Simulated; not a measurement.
**Ba2TaBiO6: the cell at several levels of theory**

One table from this session's results is given with a row withheld; the runs are named, their logs left out.

Code: an electronic-structure code. PAW datasets, plane waves, zero pressure. Calculated at 0 K for a non-magnetic cell.

**The system as given**

Space group C2/m (No. 12), monoclinic; conventional cell a = 10.574 Å, b = 6.107 Å, c = 6.167 Å, β = 125.3°, 16.25 Å³ an atom. Near Ba stand 7 O at 2.75–3.08 Å; near Ta stand 6 O at 2.01–2.02 Å; near Bi stand 6 O at 2.36 Å; near O stand 1 Ta at 2.01 Å and 1 Bi at 2.36 Å and 2 Ba at 2.84–2.87 Å; near O stand 1 Ta at 2.02 Å and 1 Bi at 2.36 Å and 1 Ba at 2.75 Å.

Coordinates:

```cif
data_structure
_symmetry_space_group_name_H-M 'C2/m'
_symmetry_Int_Tables_number 12
_cell_length_a 10.5738
_cell_length_b 6.1067
_cell_length_c 6.1669
_cell_angle_alpha 90.000
_cell_angle_beta 125.278
_cell_angle_gamma 90.000
_cell_volume 325.08
loop_
_atom_site_label
_atom_site_type_symbol
_atom_site_symmetry_multiplicity
_atom_site_Wyckoff_symbol
_atom_site_fract_x
_atom_site_fract_y
_atom_site_fract_z
_atom_site_occupancy
Ba1 Ba 4 i 0.24907 0.00000 0.24494 1
Ta1 Ta 2 b 0.00000 0.50000 0.00000 1
Bi1 Bi 2 c 0.00000 0.00000 0.50000 1
O1 O 8 j 0.46710 0.76768 0.19473 1
O2 O 4 i 0.77086 0.50000 0.71061 1
```

Set-up of the first run:

File input.yaml:

```yaml
crystal:
  lattice:
    - [5.286902, -3.05334, 0.0]
    - [5.286902, 3.05334, 0.0]
    - [-3.561684, 0.0, 5.034435]
  atoms:
    - { symbol: Ba, position: [0.249071, 0.249071, 0.244936] }
    - { symbol: Ba, position: [0.750929, 0.750929, 0.755064] }
    - { symbol: Ta, position: [0.5, 0.5, 0.0] }
    - { symbol: Bi, position: [0.0, 0.0, 0.5] }
    - { symbol: O, position: [0.699424, 0.23478, 0.19473] }
    - { symbol: O, position: [0.300576, 0.76522, 0.80527] }
    - { symbol: O, position: [0.23478, 0.699424, 0.19473] }
    - { symbol: O, position: [0.270864, 0.270864, 0.710609] }
    - { symbol: O, position: [0.76522, 0.300576, 0.80527] }
    - { symbol: O, position: [0.729136, 0.729136, 0.289391] }
kpoints:
  mp_grid: { grid: [6, 6, 6] }
hamiltonian:
  xc: pbe
scf:
  occupations: { method: fermi_dirac, width: 0.02 }
relax:
  f_tol: 0.005
  cell: {}
```

On the command line:

```console
> dft run input.yaml --threads 2 --pin off --max-ram 18432MiB --backend cpu --events-out ev --progress --plain --runs-dir out
```

Among the steps run: Relaxing with PBE; Relaxing with r2SCAN; PBEsol: cell and atoms; Relaxing with LDA.

One of the session's tables, all rows but one given; the rest of the session is left out.

It belongs to the step «The cells side by side». 

```
 level   a (Å)  b (Å)  c (Å)  volume (Å³/atom)
   PBE       ?      ?      ?                 ?
r2SCAN  10.461  6.046  6.109            15.770
PBEsol  10.388  6.009  6.086            15.519
   LDA  10.293  5.948  6.042            15.110
```

**Question.** Estimate the row for PBE.

As computed: a (Å): 10.523; b (Å): 6.093; c (Å): 6.150; volume (Å³/atom): 16.111. In the column «a (Å)» it is the highest.

What this shows: From the start to the first minimum the volume moved by -0.9 %. The volume runs from LDA (least) to PBE (most), a spread of 6.6 %, or 2.2 % in length if all axes shared it alike.

Wall times with 10 atoms in the input: LDA relaxation, 75 s; PBE relaxation, 81 s; PBEsol relaxation, 93 s; r2SCAN relaxation, 2.3 min. They ran on 2 threads of AMD EPYC 7R13 (Zen 3). The times give a sense of scale, and aren't a controlled comparison. The hosts were shared with other jobs. The program was a development build.
